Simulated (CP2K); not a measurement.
SnTe:

```
Te Sn
1.0
     4.45597    0.00000    0.00000
     2.22799    3.85899    0.00000
     2.22799    1.28633    3.63829
Te Sn
1 1
Direct
  0.50000 0.50000 0.50000
  0.00000 0.00000 0.00000
```

* Program: CP2K 2026.2
* Task: relaxation of cell and atoms
* Functional: revPBE
* Potentials or basis: POTENTIAL_UZH Te GTH-PBE-q6, Sn GTH-PBE-q4; TZVP-MOLOPT-PBE-GTH basis
* Density cutoff: 6123 eV
* k mesh: 7 × 7 × 7
* Occupations: fermi-dirac, width 0.05 eV
* Spin: no spin polarisation

At the start: pressure 3.4 GPa; volume 31.28 Å³/atom.

Where does the relaxation end?

Over 6 steps the energy falls by 23.4 meV/atom and the volume is 33.75 Å³/atom (+7.9 %); space group R-3m (No. 166, to 0.05 Å).

The path:
```csv
step,energy change (eV),largest force (eV/Å),volume (Å³)
1,0.0000,0.0000,62.56
2,-0.0034,0.0000,62.73
3,-0.0466,0.0000,66.93
4,-0.0469,0.0000,67.43
5,-0.0468,0.0000,67.49
6,-0.0468,0.0000,67.49
```

Final structure:
```xyz
2
Lattice="4.5453 0.0000 0.0000 2.2280 3.9622 0.0000 2.2280 1.2863 3.7477" Properties=species:S:1:pos:R:3 pbc="T T T"
Te    4.5006    2.6242    1.8739
Sn    0.0000    0.0000    0.0000
```

Caveat: the potentials were made for another functional, which shifts forces and pressure; the basis of atomic orbitals isn't converged, which shifts pressures, moduli and gaps; the run breaks the cell's symmetry a little.

Cost: the revPBE cell relaxation behind this (2 atoms in its input) took 66 s on one thread of Arm Neoverse V2. The command was `OMP_NUM_THREADS=1 cp2k.psmp -i snte_vcrelax.inp -o snte_vcrelax.out`. The host was shared with other jobs, which can slow a run.
